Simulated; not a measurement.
The system is HgTe.

```
Hg Te
1.0
     4.65544    0.00000    0.00000
    -2.32772    4.03173    0.00000
     0.00000    0.00000   10.42319
Hg Te
3 3
Direct
  0.68386 0.00000 0.33333
  0.00000 0.68386 0.66667
  0.31614 0.31614 0.00000
  0.51443 0.00000 0.83333
  0.00000 0.51443 0.16667
  0.48557 0.48557 0.50000
```

Measurements of this composition are mostly on another form, of space group No. 216.

```yaml
Program: an electronic-structure code
Task: relaxation of cell and atoms
Functional: PBEsol
Potentials_or_basis: built-in PAW
Cutoff: "420 eV (not typed: the program's choice for these potentials)"
k_mesh: 7 × 7 × 3
Occupations: fermi-dirac, width 0.05 eV
Spin: no spin polarisation
```

At the start: volume 32.61 Å³/atom.

How do energy, volume and symmetry change on relaxing?

It ends after 7 steps and the volume is 29.82 Å³/atom (-8.5 %); space group P3_121 (No. 152, to 0.05 Å).

The path:
```tsv
step	energy change (eV)	largest force (eV/Å)	volume (Å³)
1	0.0000	0.0323	195.64
2	-0.0701	0.1513	174.67
3	-0.1028	0.0880	180.98
4	-0.1161	0.0495	179.25
5	-0.1215	0.0124	178.29
6	-0.1217	0.0010	178.92
7	-0.1183	0.0010	178.92
```

Final structure:
```
CELL_PARAMETERS angstrom
4.51024 0.00000 0.00000
-2.25512 3.90598 0.00000
0.00000 0.00000 10.15623
ATOMIC_POSITIONS crystal
Hg 0.64405 0.00000 0.33333
Hg 0.00000 0.64405 0.66667
Hg 0.35595 0.35595 0.00000
Te 0.54177 0.00000 0.83333
Te 0.00000 0.54177 0.16667
Te 0.45823 0.45823 0.50000
```

Caveat: the plane-wave basis is chosen anew once the cell has moved, so the energies of steps on either side of that aren't comparable; the PAW data sets come from PBE, with cores solved anew for the run's functional, which leaves a small shift of forces and pressure.

Run time: a run of the PBEsol cell relaxation behind this (6 atoms in its input) took 98 s on one thread of Intel Xeon at 2.3 GHz, with a peak memory of 0.55 GiB. Command: `dft run input.yaml --threads 1 --pin off --max-ram 3584MiB --backend cpu --events-out ev --progress --plain --runs-dir out`. The host was shared, so the time is rough. The program was a development build.
